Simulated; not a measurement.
CdBr₂: levels along high-symmetry lines

```xyz
3
Lattice="1.9750 1.1403 6.2233 -1.9750 1.1403 6.2233 0.0000 -2.2805 6.2233" Properties=species:S:1:pos:R:3 pbc="T T T"
Cd    0.0000    0.0000    0.0000
Br    0.0000    0.0000    4.6675
Br    0.0000    0.0000   14.0025
```

Atom numbers follow the list: Cd1, Br2, Br3.

The conventional cell has a = 3.950 Å, b = 3.950 Å, c = 18.670 Å, α = 90.00°, β = 90.00°, γ = 120.00°. Cd (atom 1) has 6 Br at 2.76 Å as nearest neighbours. Br (atom 2) is surrounded by 3 Cd at 2.76 Å.

The cell is COD entry 9009124, as deposited and not checked against the literature; nothing was relaxed. Its inner coordinates are ideal values, not refined ones.

Method: DFT, PBE, all-electron LAPW, scalar-relativistic.

Settings: a Γ-centred 7×7×7 k mesh, Fermi–Dirac smearing of 0.02 eV, basis error target 1 meV/atom, no spin polarisation.

Points in fractions of the reciprocal vectors of this cell: Γ (0, 0, 0), T (0.5, 0.5, 0.5), H2 (0.811, 0.189, 0.5), H0 (0.5, -0.189, 0.189), L (0.5, 0, 0), S0 (0.345, -0.345, 0), S2 (0.655, 0, 0.345), F (0.5, 0, 0.5). The path joins them by straight lines in the order Γ–T–H2–H0–L–Γ–S0–S2–F; legs that retrace an earlier one aren't tabulated. Energies are in eV from the top of the valence band.

(1) Metal or insulator at this level of theory?

(2) Tabulate bands 31 to 38, counted from the lowest band of the run, along the path.

## Answers

(1) An insulator or semiconductor: gap 2.88 eV, indirect from the line Γ–S0 (0.345, -0.345, 0) to Γ.

(2) 
```tsv
k (1/Å)	point	band 31	band 32	band 33	band 34	band 35	band 36	band 37	band 38
0.00	Γ	-0.50	-0.50	-0.22	-0.19	-0.19	2.88	5.32	8.00
0.13		-0.53	-0.53	-0.42	-0.16	-0.16	3.08	5.33	8.03
0.25		-0.88	-0.58	-0.58	-0.11	-0.11	3.55	5.37	8.12
0.38		-1.35	-0.63	-0.63	-0.07	-0.07	4.01	5.38	8.22
0.50	T	-1.58	-0.64	-0.64	-0.05	-0.05	4.21	5.38	8.26
0.75		-1.49	-0.93	-0.90	-0.39	-0.10	4.40	6.08	7.83
1.00		-2.00	-1.36	-1.00	-0.72	-0.30	4.37	7.08	7.54
1.25		-2.64	-1.83	-1.29	-0.66	-0.43	4.22	6.82	7.50
1.49	H2	-2.65	-2.25	-1.90	-0.61	-0.48	4.38	6.92	7.63
1.58		-2.59	-2.33	-1.91	-0.62	-0.49	4.41	7.01	7.61
1.67		-2.51	-2.44	-1.90	-0.62	-0.50	4.42	7.09	7.56
1.76		-2.59	-2.33	-1.91	-0.62	-0.49	4.41	7.01	7.61
1.85	H0	-2.65	-2.25	-1.90	-0.61	-0.48	4.38	6.92	7.63
2.00		-2.45	-2.26	-2.18	-0.65	-0.54	4.54	7.23	7.83
2.15		-2.62	-2.02	-2.00	-0.64	-0.63	4.51	7.35	8.07
2.30		-2.81	-1.81	-1.64	-0.76	-0.51	4.28	6.75	8.08
2.45	L	-2.88	-1.76	-1.42	-0.86	-0.41	4.14	6.44	8.15
2.69		-2.61	-1.88	-1.29	-0.62	-0.38	4.26	6.47	8.21
2.92		-2.00	-1.50	-0.98	-0.32	-0.31	4.29	6.34	7.61
3.15		-1.11	-0.67	-0.65	-0.22	-0.18	3.51	5.90	7.32
3.39	Γ	-0.50	-0.50	-0.22	-0.19	-0.19	2.88	5.32	8.00
3.66		-1.25	-0.98	-0.57	-0.34	-0.09	3.68	6.11	7.09
3.94		-2.13	-1.97	-1.05	-0.82	0.00	4.51	6.71	7.43
4.21		-2.43	-2.36	-1.77	-1.05	-0.14	4.59	7.06	8.27
4.48	S0	-2.51	-2.44	-1.90	-0.62	-0.50	4.42	7.09	7.56
4.57		-2.55	-2.36	-1.96	-0.63	-0.49	4.44	7.05	7.64
4.65		-2.58	-2.28	-2.02	-0.63	-0.50	4.45	7.02	7.69
4.74		-2.55	-2.36	-1.96	-0.63	-0.49	4.44	7.05	7.64
4.83	S2	-2.51	-2.44	-1.90	-0.62	-0.50	4.42	7.09	7.56
4.95		-2.79	-2.26	-1.57	-0.59	-0.38	4.19	6.95	7.24
5.07		-3.00	-1.99	-1.37	-0.48	-0.19	3.86	6.33	7.52
5.20		-3.13	-1.74	-1.35	-0.23	-0.08	3.56	5.83	7.68
5.32	F	-3.18	-1.63	-1.36	-0.11	-0.04	3.43	5.64	7.64
```

Timing: the run behind this (3 atoms in its input) needed 51 s of wall time on one thread (processor not recorded). The program was a development build.
